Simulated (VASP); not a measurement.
TiB: single point with PBE+D3(BJ)

The system is TiB.

```
Ti B
1.0
     0.00000    2.45107    2.45107
     2.45107    0.00000    2.45107
     2.45107    2.45107    0.00000
Ti B
1 1
Cartesian
  3.6766 3.6766 3.6766
  0.0000 0.0000 0.0000
```

The cell isn't the ideal one: relaxed again under DFT PBE+D3(BJ), scalar-relativistic, plane waves, PAW.

* Program: VASP 6.6.1
* Task: single point
* Functional: PBE
* Dispersion: D3(BJ)
* Potentials or basis: VASP PAW PBE potentials, release 64 (Ti_sv, B)
* Cutoff: 520 eV
* k mesh: 14 × 14 × 14
* Occupations: gaussian, width 0.1 eV
* Spin: no spin polarisation
* Dipole correction: no
* Further INCAR settings: ALGO = Normal; EDIFF = 1e-07; NBANDS = 14

```
Pressure                   : 0.0 GPa
Band gap on the k mesh     : none (metal or under the smearing width)
Dispersion energy per atom : -0.338 eV
```

Levels at points of the mesh, in eV from the Fermi level:
```tsv
k point	band 4	band 5	band 6	band 7	band 8	band 9	band 10	band 11	band 12	band 13
(0.00, 0.00, 0.00)	-32.29	-7.83	-1.02	-1.02	-1.02	2.23	2.23	8.37	8.67	8.67
(0.50, 0.00, 0.00)	-32.31	-5.48	-2.33	-0.57	-0.57	2.64	2.64	3.35	6.58	6.58
(0.50, 0.50, 0.00)	-32.34	-4.65	-2.88	0.67	0.90	0.90	2.96	3.89	3.89	4.13
```

Wall time 21 s on 1 thread of Intel(R) Xeon(R) 6975P-C (Granite Rapids), with other jobs on the host, peak memory 0.19 GiB.

Caveat: pairwise dispersion overbinds metals, which lowers pressure and volume.
